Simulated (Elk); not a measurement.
## Doping YTl through the nuclear charge of Y

In a virtual crystal each site holds one averaged atom with a fractional nuclear charge, a model of a random alloy or of doping without local disorder.

The cell is held:

```
cell (Å)
  3.7510 0.0000 0.0000
  0.0000 3.7510 0.0000
  0.0000 0.0000 3.7510
atom  nuclear charge  fractional position
  1  39.00  0.5000 0.5000 0.5000
  2  81.00  0.0000 0.0000 0.0000
```

The cell is entry 1527195 of the Crystallography Open Database, unrelaxed.

All numbers are LDA results (scalar-relativistic) from Elk 11.2.3 (with local patches), with a Γ-centred 8×8×8 k mesh, Fermi–Dirac smearing of 0.054 eV, R·Kmax = 7.5, lmax = 8, sphere radii Y 2.80, Tl 3.02 bohr, no spin polarisation. Methods: all-electron APW+lo with Dirac cores.

Spin–orbit coupling is left out of the bands (the Dirac cores keep it), which matters for the heavy atoms. Elk's basis wasn't converged run by run.

Atom 1 changes charge, and the electrons follow. A fractional atom takes the basis of the next heavier element. The Tl 5s level counts as depth below the Fermi level (valence top where gapped). N(EF) comes from the interpolated density of states, gaps from the mesh and a band path.

| charges | gap (eV) | N(EF), interpolated DOS (states/eV/atom) | sphere electrons − Z, atom 1 | interstitial electrons | Tl 5s (eV) |
| --- | --- | --- | --- | --- | --- |
| 38.50 (Sr–Y) | 0.00 | 0.61 | -1.776 | 2.331 | 127.05 |
| 38.70 (Sr–Y) | 0.00 | 0.64 | -1.822 | 2.387 | 127.01 |
| 39.00 (Y) | 0.00 | 0.54 | -1.870 | 2.458 | 126.97 |
| 39.20 (Y–Zr) | 0.00 | 0.72 | -1.889 | 2.498 | ? |
| host + 0.20 e on a uniform background | 0.00 | 0.69 | -1.796 | 2.535 | ? |

**Question.** Fill in "Tl 5s (eV)" for the row "39.20 (Y–Zr)".

**Answer.** 127.08.

**Question.** What belongs in the row "host + 0.20 e on a uniform background", column "Tl 5s (eV)"?

**Answer.** 127.29.

**Question.** One more run of the series gave gap (eV) = 0.00, N(EF), interpolated DOS (states/eV/atom) = 0.52, sphere electrons − Z, atom 1 = -1.880, interstitial electrons = 2.478, Tl 5s (eV) = 127.00. Which charges did it have?

**Answer.** 39.10 (Y–Zr). Neighbours weren't tried against these numbers.

**Question.** Test the rigid-band picture on the row 39.20 (Y–Zr).

**Answer.** It adds 0.20 electrons a cell. With a mean N(EF) of 1.26 states/eV a cell, rigid bands would move the Fermi level by +0.16 eV. The Tl 5s level deepens by +0.11 eV. The two needn't agree, since the added charge also shifts the potential at the watched atom.

Run times: 6 timed runs behind this (inputs of 2 atoms) needed 19 to 20 s of wall time each (median 19 s), on one thread of Arm Neoverse V2. Launch command: `OMP_NUM_THREADS=1 elk`. The machines were shared with other jobs, which can slow a run.
